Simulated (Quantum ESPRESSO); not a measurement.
**CuCl2 under changes of volume**

One of the cells (46.505 Å³/atom); the others are scaled copies at fixed shape and fractional positions:

```
CELL_PARAMETERS angstrom
-2.25486 2.25486 6.85990
2.25486 -2.25486 6.85990
2.25486 2.25486 -6.85990
ATOMIC_POSITIONS crystal
Cu 0.00000 0.00000 0.00000
Cl 0.00000 0.50000 0.50000
Cl 0.50000 0.00000 0.50000
```

Measurements of this composition are mostly on another form, of space group No. 12.

```yaml
Program: Quantum ESPRESSO 7.5
Functional: PBEsol
Potentials_or_basis: GBRV 1.5 PBEsol
Cutoff: 762 eV
Density_cutoff: 6095 eV
k_mesh: 8 × 8 × 8
Occupations: fermi-dirac, width 0.05 eV
Spin: no spin polarisation
```

```csv
volume (Å³/atom),energy over the lowest point (meV/atom),pressure (GPa)
43.714,2.07,0.6
44.644,0.00,0.0
45.574,1.00,-0.5
46.505,4.74,-0.9
47.435,10.88,-1.3
48.365,?,?
49.295,29.35,-1.9
```

Question: What does the run at 48.365 Å³/atom give?

Answer: Energy over the lowest point 19.17 meV/atom; pressure -1.6 GPa.

Worked out: A Birch-Murnaghan fit of order 3 (a polynomial in V^(-2/3)) to the other rows has its minimum at 44.79 Å³/atom with B0 = V·E''(V) = 25 GPa and B' = 4.8 at fixed shape and positions, which overstates the stiffness. It gives 19.17 meV/atom at 48.365 Å³/atom, against the run's 19.17, and -dE/dV = -1.6 GPa, against -1.6.

Energies are extrapolated to zero smearing.

Caveats: an odd number of electrons without spin polarisation forces a metal; a magnetic or distorted state may lie lower; the run has no spin polarisation.

Run times: 7 timed runs behind this (PBEsol single point; inputs of 3 atoms) took 87 s to 1.7 min of wall time each (median 97 s), on 2 MPI ranks of AMD EPYC 9R45 (Zen 5). Launch command: `OMP_NUM_THREADS=1 mpirun -n 2 pw.x -nk 2 -in pw.in > pw.out`. The hosts were shared, so the times are rough.
